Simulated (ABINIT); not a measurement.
Input of an ABINIT 10.8.3 (patched build) run:

File run.abi:

```
# Datasets: one volume each
ndtset 7
getwfk -1
scalecart1 3*0.9795861087
scalecart2 3*0.9864848297
scalecart3 3*0.9932883884
scalecart4 3*1.0000000000
scalecart5 3*1.0066227096
scalecart6 3*1.0131594038
scalecart7 3*1.0196128224

# Pseudopotentials
pp_dirpath "./"
pseudos "P.upf, Al.upf"

# Structure
acell 3.8544390642 3.8544390642 3.8544390642 Angstrom
rprim
     0.0000000000     0.7071067812     0.7071067812
     0.7071067812     0.0000000000     0.7071067812
     0.7071067812     0.7071067812     0.0000000000
ntypat 2
znucl 15 13
natom 2
typat 1 2
xred
     0.7500000000     0.7500000000     0.7500000000
     0.0000000000     0.0000000000     0.0000000000

# Plane-wave basis
ecut 22.0

# k points
kptopt 1
ngkpt 8 8 8
nshiftk 1
shiftk 0.0 0.0 0.0

# Exchange and correlation
ixc 11

# Bands and occupations
nband 8
occopt 3
tsmear 0.05 eV

# SCF cycle
nstep 100
tolvrs 1.0e-10

# Output
iomode 3
prtwf 1
prtden 0
prteig 0
prtebands 0
enunit 2
```

Potentials or basis: unnamed-code NC PBE.

Launch:

```bash
$ abinit run.abi > log 2>&1
```

**Question.** Estimate the bulk modulus.

**Answer.** 82 GPa.

**Question.** Estimate the equilibrium volume.

**Answer.** 20.87 Å³/atom.

**Question.** What does it give for the pressure derivative of the bulk modulus?

**Answer.** 4.1.

Energy against volume, from the lowest point:
```
volume (Å³/atom)  energy (meV/atom)
          19.031              48.08
          19.436              28.03
          19.841              13.72
          20.246               4.60
          20.651               0.17
          21.056               0.00
          21.461               3.67
```

Caveat: pressures at fixed basis lie under the slope of the energies. PBE usually gives volumes a little too large and moduli too small.

Time and hardware: the PBE equation of state behind this (2 atoms in its input) took 54 s on one thread of Arm Neoverse V1. The host was shared with other jobs, which can slow a run.
